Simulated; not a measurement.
# LiMnO2: energy against volume, part 2 of 4

Aim, for LiMnO2: follow energy and moments against volume.

DFT PBE, scalar-relativistic, plane waves, PAW. The steps go on from the part before.

## (4) V/V0 = 0.86, start: ferromagnetic

The input, input.yaml:

```yaml
crystal:
  lattice:
    - [1.4370249862, 0.8296667626, 4.6439452369]
    - [-1.4370249862, 0.8296667626, 4.6439452369]
    - [0.0, -1.6593335252, 4.6439452369]
  atoms:
    - { symbol: Li, position: [0.5, 0.5, 0.5] }
    - { symbol: Mn, position: [0.0, 0.0, 0.0], spin: 4.0 }
    - { symbol: O, position: [0.25758, 0.25758, 0.25758] }
    - { symbol: O, position: [0.74242, 0.74242, 0.74242] }
basis:
  ecutwfc: 420
kpoints:
  mp_grid: { grid: [18, 18, 18] }
hamiltonian:
  xc: pbe
scf:
  occupations: { method: gaussian, width: 0.1 }
  lower_state_search: "off"
output:
  forces: true
  stress: true
  eigenvalues: true
  populations: true
magnetization:
  spin_polarized: true
```

Launch:

```
dft run input.yaml --threads 1 --pin off --max-ram 2560MiB --backend cpu --events-out ev --progress --plain --runs-dir out
```

What it wrote:

```text
Warning: RAYON_NUM_THREADS=1 ignored (pool sized by the plan → 1); use --threads N
basis.fft_grid_basis auto: the FFT boxes are laid along the combinations [[1, 0, -1], [0, 1, -1], [0, 0, 1]] of the cell's own vectors, 2.874, 2.874 and 4.931 Å long. The dense box has 20×20×36 points. Along the cell's own vectors, as sized, it would have 36×36×36, 3.24 times as many. Of the 12 symmetry operations that the crystal satisfies within crystal.symmetry.tolerance (time reversal apart; of a slab, those that keep its plane) the dense box along the cell's own vectors carries 12, and the one as laid loses 8 of those. basis.fft_grid_basis: typed keeps the cell's own vectors: state it where this run's energies or levels are differenced outside the engine with another run's, or held beside a run that keeps those vectors.
Engine: dft, x86_64-unknown-linux-gnu
Pseudopotentials: kind: paw
Pseudopotential: Li, paw, valence charge 3, recommended cutoff 420 eV (normal), Li.paw
Pseudopotential: Mn, paw, valence charge 15, recommended cutoff 420 eV (normal), Mn.paw
Pseudopotential: O, paw, valence charge 6, recommended cutoff 420 eV (normal), O.paw
Functional definition: PBE
  parameter kappa = 0.804
  parameter beta = 0.06672455060314922
  exchange = pbe_x(kappa = kappa, mu = beta*pi^2/3)
  correlation = pbe_c(beta = beta)
Crystal: 4 atoms, lattice volume = 33.221 Å³
Basis set: ecut = 420 eV, 663 PW (Γ), FFT grids on a1−a3, a2−a3, a3, exchange–correlation on 40×40×72 points (8 copies of the dense FFT grid, shifted against one another)
Bands: 21, of which v1, the nominal top of the filled ones, is band 15 counted from 1 (14 counted from 0)
Symmetry: 12 space group operations
Space group: R-3m (ITA 166), of the structure as read, at distance tolerance 3.2e-5 Å
Magnetic group: BNS 166.97 (UNI 1327), of the structure as read, at distance tolerance 3.2e-5 Å
k-points: 580 of 5832
Non-local potential: Li, projectors of the file, l = 0: 3, l = 1: 2, l = 2: 1
Non-local potential: Mn, projectors of the file, l = 0: 3, l = 1: 2, l = 2: 3, l = 3: 1
Non-local potential: O, projectors of the file, l = 0: 2, l = 1: 2, l = 2: 1
PAW form: soft (Blöchl's): semilocal exchange-correlation on the pseudo side does not see the compensation charge
PAW one-centre angular grid: Li, 110 points (default); XC on 64 Gauss nodes
PAW one-centre angular grid: Mn, 590 points (default); XC on 64 Gauss nodes
PAW one-centre angular grid: O, 110 points (default); XC on 64 Gauss nodes
Initial density: superposition of atomic densities (chi_scale 0.1, normalization cell, long waves kept (reshape's long-wave potential 0.10 eV rms))
Starting moments: Σ|m| = 4 μB on 1 of 4 sites
Initial wavefunctions: pseudopotential atomic-orbital guess
Functional: x = pbe(κ = 0.804, μ = 0.2195149727645171), c = pbe(β = 0.06672455060314922)
SCF iter   1: F=—  HF=-5243.825038 eV  |F-HF|=—  |Δ(HF+E_count)|=         —  Δρ=2.47e-1 (↑1.05e-1 ↓2.47e-1)  dr2=3.71e1  dr2_m=2.43e0  M=2.023 μB ∫|m|=2.267 μB  β_m=0.30  ethr=3.10e-3  ⟨swp⟩=4.0  Hψ=90678  notcnv=0
preconditioner: auto → Kerker (q_TF=auto, 2.682 Å⁻¹)  [metal: Δε(μ)=0.002 eV  Ē_g=12.659 eV  σ=0.100 eV  W_gap=0.01  n_scr=14 (ndim 8)  ℏωp=28.8 eV  f_vac=0.000  D(μ)=1.84/eV (n_scr^D=22)]
spin=Collinear: Kerker preconditioning applied to the charge; magnetization (m = ρ↑ − ρ↓) channel mixes plain (no charge-response kernel on spin).
SCF iter   2: F=—  HF=-5240.388981 eV  |F-HF|=—  |Δ(HF+E_count)|=    3.44e0  Δρ=5.39e-2 (↑5.39e-2 ↓3.37e-2)  dr2=1.65e0  dr2_m=9.66e-2  M=3.589 μB ∫|m|=3.592 μB  β_m=0.30  ethr=3.10e-3  ⟨swp⟩=3.3  Hψ=62462  notcnv=0  defer=1343
SCF iter   3: F=—  HF=-5240.206410 eV  |F-HF|=—  |Δ(HF+E_count)|=   1.83e-1  Δρ=2.97e-2 (↑2.97e-2 ↓2.04e-2)  dr2=3.72e-1  dr2_m=9.32e-2  M=3.462 μB ∫|m|=3.468 μB  β_m=0.30  ethr=3.10e-3  ⟨swp⟩=2.5  Hψ=42261  notcnv=0  defer=1520
Mixer restart at iter 3: flushing history
spin-set hold released at iteration 3 (the charge has settled, or the pull on large starting moments outlasts its swing): the magnetisation degrees of freedom join the quasi-Newton model from the next iteration; the mixer history was flushed
SCF iter   4: F=—  HF=-5240.240846 eV  |F-HF|=—  |Δ(HF+E_count)|=   3.44e-2  Δρ=2.37e-2 (↑2.37e-2 ↓2.34e-2)  dr2=1.90e-1  dr2_m=1.24e-1  M=3.294 μB ∫|m|=3.306 μB  β_m=0.65  ethr=1.24e-3  ⟨swp⟩=2.3  Hψ=36957  notcnv=0  defer=1492
SCF iter   5: F=—  HF=-5240.357886 eV  |F-HF|=—  |Δ(HF+E_count)|=   1.17e-1  Δρ=3.54e-2 (↑3.54e-2 ↓2.56e-2)  dr2=6.97e-2  dr2_m=2.57e-1  M=2.849 μB ∫|m|=2.881 μB  β_m=0.82  ethr=6.33e-4  ⟨swp⟩=2.8  Hψ=42438  notcnv=0  defer=1492
SCF iter   6: F=—  HF=-5240.452607 eV  |F-HF|=—  |Δ(HF+E_count)|=   9.47e-2  Δρ=3.81e-2 (↑3.81e-2 ↓3.63e-2)  dr2=5.18e-2  dr2_m=3.96e-1  M=2.390 μB ∫|m|=2.477 μB  β_m=0.91  ethr=2.32e-4  ⟨swp⟩=2.3  Hψ=41876  notcnv=0  defer=1493
SCF iter   7: F=—  HF=-5240.427123 eV  |F-HF|=—  |Δ(HF+E_count)|=   2.55e-2  Δρ=3.77e-2 (↑3.77e-2 ↓3.47e-2)  dr2=4.68e-2  dr2_m=3.76e-1  M=2.507 μB ∫|m|=2.575 μB  β_m=0.07  ethr=1.73e-4  ⟨swp⟩=1.1  Hψ=24488  notcnv=0  defer=1405
SCF iter   8: F=—  HF=-5240.379157 eV  |F-HF|=—  |Δ(HF+E_count)|=   4.80e-2  Δρ=3.98e-2 (↑3.98e-2 ↓3.47e-2)  dr2=9.81e-2  dr2_m=3.81e-1  M=2.553 μB ∫|m|=2.631 μB  β_m=0.15  ethr=1.56e-4  ⟨swp⟩=2.2  Hψ=41064  notcnv=0  defer=1402
SCF iter   9: F=—  HF=-5240.467760 eV  |F-HF|=—  |Δ(HF+E_count)|=   8.86e-2  Δρ=3.75e-2 (↑3.59e-2 ↓3.75e-2)  dr2=4.82e-2  dr2_m=3.89e-1  M=2.348 μB ∫|m|=2.431 μB  β_m=0.10  ethr=1.56e-4  ⟨swp⟩=2.3  Hψ=46511  notcnv=0  defer=1392
SCF iter  10: F=—  HF=-5240.372218 eV  |F-HF|=—  |Δ(HF+E_count)|=   9.55e-2  Δρ=3.50e-2 (↑3.24e-2 ↓3.50e-2)  dr2=4.93e-2  dr2_m=3.26e-1  M=2.833 μB ∫|m|=2.872 μB  β_m=0.16  ethr=1.56e-4  ⟨swp⟩=2.5  Hψ=36963  notcnv=0  defer=1394
SCF iter  11: F=—  HF=-5240.231224 eV  |F-HF|=—  |Δ(HF+E_count)|=   1.41e-1  Δρ=2.90e-2 (↑2.43e-2 ↓2.90e-2)  dr2=3.60e-2  dr2_m=2.04e-1  M=3.860 μB ∫|m|=3.864 μB  β_m=0.28  ethr=1.56e-4  ⟨swp⟩=2.3  Hψ=46964  notcnv=0  defer=1395
SCF iter  12: F=—  HF=-5239.671440 eV  |F-HF|=—  |Δ(HF+E_count)|=   5.60e-1  Δρ=9.51e-2 (↑9.51e-2 ↓9.45e-2)  dr2=1.57e-1  dr2_m=2.60e0  M=4.000 μB ∫|m|=4.022 μB  β_m=0.12  ethr=1.20e-4  ⟨swp⟩=2.5  Hψ=46575  notcnv=0  defer=1410  recentre
SCF iter  13: F=—  HF=-5240.449712 eV  |F-HF|=—  |Δ(HF+E_count)|=   7.78e-1  Δρ=3.88e-2 (↑3.88e-2 ↓3.82e-2)  dr2=3.96e-2  dr2_m=4.28e-1  M=2.419 μB ∫|m|=2.497 μB  β_m=0.22  ethr=1.20e-4  ⟨swp⟩=2.7  Hψ=52967  notcnv=0  defer=1423
SCF iter  14: F=—  HF=-5240.648251 eV  |F-HF|=—  |Δ(HF+E_count)|=   1.99e-1  Δρ=8.14e-3 (↑8.14e-3 ↓4.20e-3)  dr2=1.39e-2  dr2_m=9.03e-3  M=2.000 μB ∫|m|=2.044 μB  β_m=0.61  ethr=1.20e-4  ⟨swp⟩=2.4  Hψ=49662  notcnv=0  defer=1428
SCF iter  15: F=—  HF=-5240.605378 eV  |F-HF|=—  |Δ(HF+E_count)|=   4.29e-2  Δρ=2.77e-2 (↑2.77e-2 ↓2.72e-2)  dr2=3.22e-2  dr2_m=2.12e-1  M=2.000 μB ∫|m|=2.016 μB  β_m=0.81  ethr=4.65e-5  ⟨swp⟩=2.3  Hψ=49340  notcnv=0  defer=1253  recentre
SCF iter  16: F=—  HF=-5240.643102 eV  |F-HF|=—  |Δ(HF+E_count)|=   3.77e-2  Δρ=1.18e-2 (↑1.18e-2 ↓1.06e-2)  dr2=4.35e-3  dr2_m=3.58e-2  M=2.000 μB ∫|m|=2.050 μB  β_m=0.86  ethr=4.65e-5  ⟨swp⟩=2.0  Hψ=48232  notcnv=0  defer=1386
SCF iter  17: F=—  HF=-5240.650257 eV  |F-HF|=—  |Δ(HF+E_count)|=   7.15e-3  Δρ=1.10e-3 (↑1.02e-3 ↓1.10e-3)  dr2=2.94e-4  dr2_m=2.86e-4  M=2.000 μB ∫|m|=2.034 μB  β_m=0.91  ethr=1.45e-5  ⟨swp⟩=2.0  Hψ=43420  notcnv=0  defer=1343
SCF iter  18: F=—  HF=-5240.650271 eV  |F-HF|=—  |Δ(HF+E_count)|=   1.40e-5  Δρ=6.09e-4 (↑5.74e-4 ↓6.09e-4)  dr2=6.27e-5  dr2_m=9.10e-5  M=2.000 μB ∫|m|=2.035 μB  β_m=0.95  ethr=9.80e-7  ⟨swp⟩=2.0  Hψ=33510  notcnv=0  defer=1327
SCF iter  19: F=—  HF=-5240.650159 eV  |F-HF|=—  |Δ(HF+E_count)|=   1.12e-4  Δρ=1.67e-3 (↑1.61e-3 ↓1.67e-3)  dr2=2.03e-4  dr2_m=7.55e-4  M=2.000 μB ∫|m|=2.037 μB  β_m=0.95  ethr=2.09e-7  ⟨swp⟩=2.0  Hψ=38624  notcnv=0  defer=1327
SCF iter  20: F=—  HF=-5240.650294 eV  |F-HF|=—  |Δ(HF+E_count)|=   1.35e-4  Δρ=2.72e-4 (↑2.72e-4 ↓2.44e-4)  dr2=3.11e-6  dr2_m=1.84e-5  M=2.000 μB ∫|m|=2.035 μB  β_m=0.98  ethr=2.09e-7  ⟨swp⟩=2.1  Hψ=37437  notcnv=0  defer=1326
SCF iter  21: F=—  HF=-5240.650298 eV  |F-HF|=—  |Δ(HF+E_count)|=   4.06e-6  Δρ=2.88e-5 (↑2.60e-5 ↓2.88e-5)  dr2=6.62e-7  dr2_m=1.15e-7  M=2.000 μB ∫|m|=2.035 μB  β_m=0.92  ethr=1.04e-8  ⟨swp⟩=2.1  Hψ=36041  notcnv=0  defer=1323
SCF iter  22: F=—  HF=-5240.650298 eV  |F-HF|=—  |Δ(HF+E_count)|=   1.31e-9  Δρ=2.43e-5 (↑2.43e-5 ↓2.16e-5)  dr2=4.54e-7  dr2_m=1.50e-8  M=2.000 μB ∫|m|=2.035 μB  β_m=0.87  ethr=2.21e-9  ⟨swp⟩=2.1  Hψ=38659  notcnv=0  defer=1323
SCF iter  23: F=-5240.650298 eV  HF=-5240.650298 eV  |F-HF|=2.08e-8  |Δ(HF+E_count)|=   5.99e-8  Δρ=7.85e-6 (↑5.20e-6 ↓7.85e-6)  dr2=2.54e-8  dr2_m=3.28e-9  M=2.000 μB ∫|m|=2.035 μB  ethr=3.33e-10  ⟨swp⟩=7.0  Hψ=104714  notcnv=0
SCF 1 converged in 23 iterations: F = -5240.650298 eV  dr2 = 2.54e-8
SCF converged after 23 iterations
Magnetization: 2.0000 μB (16.0000 up, 14.0000 down)
Absolute magnetization: 2.0354 μB (∫|ρ↑−ρ↓|, with the PAW one-centre terms)
Spin contamination: 0.0231 ħ² per cell (⟨S²⟩ above its minimum at these occupations)
Per-site moments (μB) at R_I (Å): [(-0.0015709436549082557, 0.861091850354243), (1.7146564687881898, 0.8111916083785305), (0.028750204132496737, 0.8111916083785307), (0.02875020413249658, 0.8111916083785305)]
Free energy (F): -5240.650298 eV
Harris-Foulkes:  -5240.650298 eV  (|F-HF|=2.08e-8)
Internal energy: -5240.643527 eV  (E = F + TS)
E sigma→0 (E₀):  -5240.646912 eV
Entropy (-TS):   -0.006771 eV (-1.693 meV/atom)
Fermi energy:    12.180201 eV
--- Per-component energies (eV) ---
  E_band       = -336.671167
  E_kinetic    = 678.660861
  E_local      = -3083.579871  (includes V_loc(G=0)·N_el)
  E_nonlocal   = 304.512575
  E_hartree    = 1246.343584
  E_xc         = -273.277575
  E_vxc        = -349.497862  (∫ρ·V_xc dr)
  E_paw        = -1635.701178  (= ΣΔE_a)
  E_vpaw       = -379.465385  (= ΣTr[D̂ρ^β])
  E_aug_tail   = 0.004930  (compensation charges beyond the density's cutoff)
  E_ewald      = -2477.606852
  E_smearing   = -0.006771  (= −TS)
  E_closure    = 0.000000  (closes the sum)
  Σ components = -5240.650298   (vs F -5240.650298, Δ=0.00e0)
--- Forces (eV/Å), atoms counted from 1 ---
  atom   1  Li    -0.00000000     0.00000000    -0.00000000
  atom   2  Mn     0.00000000    -0.00000000     0.00000000
  atom   3  O      0.00000000    -0.00000000    -0.19958218
  atom   4  O      0.00000000     0.00000000     0.19958218
  max |Σ_I F_I| component: 2.10e-30 eV/Å
--- Stress (GPa, compression-positive) ---
       -2.088458       0.000000       0.000000
        0.000000      -2.088458      -0.000000
        0.000000      -0.000000       8.347758
  P = ⅓ Tr σ = 1.3903 GPa (13.903 kbar)
--- Band table (eV; the first three rows and the last of 1160) ---
  k-point 0 ↑: bands = ["-69.1595", "-37.9213", "-37.9213", "-37.7569", "-33.6915", "-8.9344", "-7.3143", "3.9228", "5.7344", "5.7344", "8.7434", "8.7434", "8.7493", "9.7904", "9.7904", "10.6708", "13.4074", "13.4074", "16.4791", "18.3277", "24.3784"]
  k-point 1 ↑: bands = ["-69.1590", "-37.9260", "-37.9224", "-37.7561", "-33.6905", "-8.8998", "-7.3140", "3.9691", "5.6721", "5.7555", "8.4933", "8.6127", "8.7752", "9.8799", "9.9053", "10.6867", "13.3067", "13.3911", "16.6148", "18.5197", "24.3009"]
  k-point 2 ↑: bands = ["-69.1574", "-37.9395", "-37.9254", "-37.7537", "-33.6879", "-8.7987", "-7.3135", "4.1045", "5.5164", "5.8147", "7.9263", "8.3369", "8.8051", "10.0001", "10.1332", "10.7319", "13.0841", "13.3499", "16.9948", "19.0215", "24.0854"]
  k-point 579 ↓: bands = ["-67.0634", "-35.8812", "-35.7875", "-35.7875", "-33.6910", "-8.6703", "-7.5265", "5.5277", "6.2716", "6.2716", "7.1458", "8.6894", "8.6894", "11.6850", "11.6850", "12.7732", "14.3849", "14.3849", "17.8957", "19.0409", "23.2797"]
--- Löwdin populations: 4 sites ---
  site symbol       q [e]    m [muB]
     0     Li      2.2647     0.0011
     1     Mn     13.9302     1.9252
     2      O      6.8281     0.0379
     3      O      6.8281     0.0379
  spilling = 0.004967 (of n_electrons = 30.000000)
```

It took 51 s on 1 thread of Intel Xeon 6975P-C (Granite Rapids), shared host; peak memory 0.86 GiB.

Result: -1310.1617 eV/atom at zero smearing, pressure 1.39 GPa, largest force 0.200 eV/Å and no gap on the mesh. Site moments in spheres: Mn +1.71 μB; cell moment 2.00 μB.

## (5) V/V0 = 0.92, start: ferromagnetic

input.yaml: that of step 4 with these lines changed.

```diff
@@ -2,5 +2,5 @@
   lattice:
-    - [1.4370249862, 0.8296667626, 4.6439452369]
-    - [-1.4370249862, 0.8296667626, 4.6439452369]
-    - [0.0, -1.6593335252, 4.6439452369]
+    - [1.4696957721, 0.8485292496, 4.7495254057]
+    - [-1.4696957721, 0.8485292496, 4.7495254057]
+    - [0.0, -1.6970584993, 4.7495254057]
   atoms:
@@ -24,2 +24,6 @@
   populations: true
+  write_density: true
+  write_potential: true
+  elf: true
+  volumetric_format: npy
 magnetization:
```

Launch:

```
dft run input.yaml --threads 1 --pin off --max-ram 2560MiB --backend cpu --events-out ev --progress --plain --runs-dir out
```

What it wrote:

```text
[... 48 lines left out ...]
SCF 1 converged in 13 iterations: F = -5240.468689 eV  dr2 = 1.46e-8
SCF converged after 13 iterations
an eigenvalue changed by more than its tolerance at an iteration that met the thresholds in force, so the SCF went on 1 time: the last check found none over its tolerance
Magnetization: 3.8724 μB (16.9362 up, 13.0638 down)
Absolute magnetization: 3.8753 μB (∫|ρ↑−ρ↓|, with the PAW one-centre terms)
Spin contamination: 0.0434 ħ² per cell (⟨S²⟩ above its minimum at these occupations)
Per-site moments (μB) at R_I (Å): [(0.007703857866026359, 0.8806687872595531), (3.2149660029868894, 0.8296340624888637), (0.08544212162397426, 0.8296340624888644), (0.08544212162397405, 0.8296340624888637)]
Free energy (F): -5240.468689 eV
Harris-Foulkes:  -5240.468689 eV  (|F-HF|=1.13e-8)
Internal energy: -5240.452882 eV  (E = F + TS)
E sigma→0 (E₀):  -5240.460786 eV
Entropy (-TS):   -0.015807 eV (-3.952 meV/atom)
Fermi energy:    11.193697 eV
--- Per-component energies (eV) ---
  E_band       = -362.935386
  E_kinetic    = 673.625848
  E_local      = -3166.089859  (includes V_loc(G=0)·N_el)
  E_nonlocal   = 309.302562
  E_hartree    = 1275.337173
  E_xc         = -272.059115
  E_vxc        = -347.779482  (∫ρ·V_xc dr)
  E_paw        = -1638.043774  (= ΣΔE_a)
  E_vpaw       = -382.676603  (= ΣTr[D̂ρ^β])
  E_aug_tail   = 0.004863  (compensation charges beyond the density's cutoff)
  E_ewald      = -2422.530581
  E_smearing   = -0.015807  (= −TS)
  E_closure    = 0.000000  (closes the sum)
  Σ components = -5240.468689   (vs F -5240.468689, Δ=0.00e0)
--- Forces (eV/Å), atoms counted from 1 ---
  atom   1  Li     0.00000000     0.00000000     0.00000000
  atom   2  Mn     0.00000000     0.00000000     0.00000000
  atom   3  O      0.00000000     0.00000000    -0.30279826
  atom   4  O      0.00000000    -0.00000000     0.30279826
  max |Σ_I F_I| component: 5.26e-31 eV/Å
--- Stress (GPa, compression-positive) ---
        6.076036       0.000000       0.000000
        0.000000       6.076036      -0.000000
        0.000000      -0.000000       7.129415
  P = ⅓ Tr σ = 6.4272 GPa (64.272 kbar)
--- Band table (eV; the first three rows and the last of 1160) ---
  k-point 0 ↑: bands = ["-71.1811", "-39.9060", "-39.8642", "-39.8642", "-34.4881", "-9.4300", "-7.9632", "3.2297", "4.7793", "4.7793", "7.8558", "7.8558", "7.9583", "7.9583", "7.9881", "8.9245", "11.5923", "11.5923", "14.7165", "16.8127", "22.6318"]
  k-point 1 ↑: bands = ["-71.1807", "-39.9054", "-39.8676", "-39.8650", "-34.4874", "-9.3985", "-7.9624", "3.2742", "4.7322", "4.8001", "7.4890", "7.5692", "7.9989", "8.1560", "8.2305", "8.9589", "11.4869", "11.5715", "14.8595", "16.9950", "22.5778"]
  k-point 2 ↑: bands = ["-71.1797", "-39.9038", "-39.8774", "-39.8673", "-34.4854", "-9.3066", "-7.9602", "3.4044", "4.6135", "4.8582", "6.9227", "7.2498", "8.0027", "8.2701", "8.5059", "9.0309", "11.2446", "11.5169", "15.2573", "17.4759", "22.4195"]
  k-point 579 ↓: bands = ["-67.1618", "-35.9885", "-35.9286", "-35.9286", "-34.4730", "-9.0398", "-8.0307", "5.0528", "5.9097", "5.9097", "6.6166", "7.9994", "7.9994", "11.5576", "11.5576", "12.2036", "13.7976", "13.7976", "16.5932", "17.6455", "22.1249"]
--- Löwdin populations: 4 sites ---
  site symbol       q [e]    m [muB]
     0     Li      2.2835     0.0150
     1     Mn     13.7029     3.5833
     2      O      6.9218     0.1276
     3      O      6.9218     0.1276
  spilling = 0.005668 (of n_electrons = 30.000000)
```

Run time: 45 s. Hardware: 1 thread of Intel Xeon 6975P-C (Granite Rapids), shared host; peak memory 0.88 GiB.

Site by site:

```csv
atom,moment in the atom's sphere (μB),Löwdin electrons
Li1,0.01,2.28
Mn2,3.21,13.70
O3,0.09,6.92
O4,0.09,6.92
```

The Löwdin counts miss 0.17 of the 30 electrons, which the atomic orbitals do not span, so they are no charges.

Axes a, b and c in the maps are those of this run's conventional cell (a, b, c = 2.939, 2.939, 14.249 Å).

Density in a lattice plane of the grid's cell (edges 2.94 and 14.25 Å, at 0.000 of the third edge), which holds Li and Mn and O.

Ten even steps from '0' (0.06 e/Å³) to '9' (28.45 e/Å³):
```
000000
000000
000000
000000
210001
000000
000000
000000
000000
300000
000000
000000
000000
000000
210001
000000
000000
000000
000000
920002
```
Columns run along the first of these edges and rows up along the second, over one cell in 6 and 20 even steps from the bottom left corner. Atoms in the plane (fractional): Li at (0.00, 0.50), Mn at (0.00, 0.00), O at (0.00, 0.26), O at (0.00, 0.74).

ELF in the same plane.

Values, 12 rows by 6 columns:
```
0.09 0.13 0.52 0.71 0.52 0.13
0.21 0.09 0.02 0.01 0.03 0.09
0.32 0.78 0.52 0.08 0.52 0.78
0.34 0.17 0.11 0.20 0.11 0.17
0.03 0.13 0.52 0.70 0.52 0.13
0.94 0.55 0.03 0.03 0.03 0.55
0.03 0.13 0.52 0.70 0.52 0.13
0.34 0.17 0.11 0.20 0.11 0.17
0.32 0.78 0.52 0.08 0.52 0.78
0.21 0.09 0.03 0.01 0.02 0.09
0.09 0.13 0.52 0.71 0.52 0.13
0.90 0.66 0.13 0.10 0.13 0.66
```
Columns run along the first of these edges and rows up along the second, over one cell in 6 and 12 even steps from the bottom left corner. Atoms in the plane (fractional): Li at (0.00, 0.50), Mn at (0.00, 0.00), O at (0.00, 0.26), O at (0.00, 0.74).

Both are smooth fields of the valence electrons: close to the nuclei they are not physical.

Spin density (up less down) in a lattice plane of the grid's cell (edges 2.94 and 14.25 Å, at 0.000 of the third edge), which holds Li and Mn and O.

Ten even steps from ' ' (0.00 e/Å³) to '@' (7.75 e/Å³):
```
            
            
            
            
            
            
            
            
            
            
            
            
            
            
            
            
            
            
            
@@::      ::
```
Columns run along the first of these edges and rows up along the second, over one cell in 6 and 20 even steps from the bottom left corner. Atoms in the plane (fractional): Li at (0.00, 0.50), Mn at (0.00, 0.00), O at (0.00, 0.26), O at (0.00, 0.74).

The highest ELF values outside the cores: 0.85 beside O, off the lines to its neighbours, 0.7 Å from O; 0.85 in the shell around O, 0.6 Å from O.

Result: -1310.1152 eV/atom at zero smearing, pressure 6.43 GPa, largest force 0.303 eV/Å and no gap on the mesh. Site moments in spheres: Mn +3.21, O +0.09 (×2) μB; cell moment 3.87 μB.

(Continued in part 3 of 4.)
